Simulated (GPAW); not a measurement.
Crystal: K2S.

```
K S
1.0
     0.00000    3.70694    3.70694
     3.70694    0.00000    3.70694
     3.70694    3.70694    0.00000
K S
2 1
Direct
  0.25000 0.25000 0.25000
  0.75000 0.75000 0.75000
  0.00000 0.00000 0.00000
```

The cell is a database's computed one.

Base run:

```yaml
Program: GPAW 26.7.0
Functional: TB-mBJ
Potentials_or_basis: GPAW PAW data sets for LDA (gpaw-data 1.2.1)
Cutoff: 600 eV
Basis: pw
k_mesh: 6 × 6 × 6
Occupations: fermi-dirac, width 0.05 eV
Spin: no spin polarisation
```

Its results: band gap on the k mesh 4.90 eV, indirect (least direct gap 5.04 eV).

Q: After a change of settings the same cell gave: band gap on the k mesh 2.10 eV, indirect (least direct gap 2.30 eV). Which change was it?
A. functional from TB-mBJ to r2SCAN; potentials or basis from GPAW PAW data sets for LDA (gpaw-data 1.2.1) to GPAW PAW data sets (gpaw-data 1.2.1)
B. functional from TB-mBJ to LDA; potentials or basis from GPAW PAW data sets for LDA (gpaw-data 1.2.1) to the program's PAW data sets (release 1.2.1) made for this functional
C. functional from TB-mBJ to PBEsol; potentials or basis from GPAW PAW data sets for LDA (gpaw-data 1.2.1) to PAW data sets generated in the run's folder for this functional

A: B.

Caveats: a model potential gives levels but no total energy (some runs).

Runs at the PBE level aren't shown here.

Wall times with 3 atoms in the input: PBEsol band structure, 93 s; LDA band structure, 1.7 min; TB-mBJ single point, 2.1 min; r2SCAN band structure, 4.3 min. They ran on one thread of Intel Xeon 6975P-C (Granite Rapids). This isn't a like-for-like benchmark. The hosts were shared with other jobs, which can slow a run.
